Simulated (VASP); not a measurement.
Here is a VASP 6.6.1 calculation.

INCAR

```
PREC     = Accurate       # precision mode
ENCUT    = 520            # plane-wave cutoff, eV
EDIFF    = 1E-6           # SCF threshold, eV
ISMEAR   = 0              # smearing method
SIGMA    = 0.1            # smearing width, eV
LREAL    = False          # projectors in reciprocal space
LASPH    = True           # aspherical terms in the spheres
NELM     = 100            # most SCF steps
ALGO     = Fast           # electronic algorithm
ISIF     = 2              # what is computed and relaxed
LWAVE    = False          # write WAVECAR
LCHARG   = True           # write CHGCAR
GGA      = PE             # functional
LELF     = True           # ELF
LVHAR    = True         
NBANDS   = 20             # bands
```

The input KPOINTS:

```
Automatic mesh
0
Gamma
  14 14 12
```

The input POSCAR:

```
TiRh
1.0
    2.9066889568      0.0000000000      0.0000000000
    0.0000000000      2.9808391853      0.0000000000
    0.0000000000      0.0000000000      3.4236296218
Ti Rh
1 1
Direct
    0.5000000000      0.5000000000      0.5000000000
    0.0000000000      0.0000000000      0.0000000000
```

Potentials or basis: VASP PAW PBE potentials, release 64 (Ti_sv, Rh_pv).

The run is started by

```console
$ cat potpaw_PBE.64/Ti_sv/POTCAR potpaw_PBE.64/Rh_pv/POTCAR > POTCAR
$ mpirun -np 1 vasp_std > vasp.out
```

(1) Predict the pressure.

(2) Estimate the band gap on the k mesh.

Results:

(1) 1.9 GPa.

(2) none (metal or under the smearing width).

Timing: the PBE single point behind this (2 atoms in its input) took 5.8 min of wall time on one MPI rank of Intel Xeon Platinum 8559C (Emerald Rapids). The host was shared with other jobs.
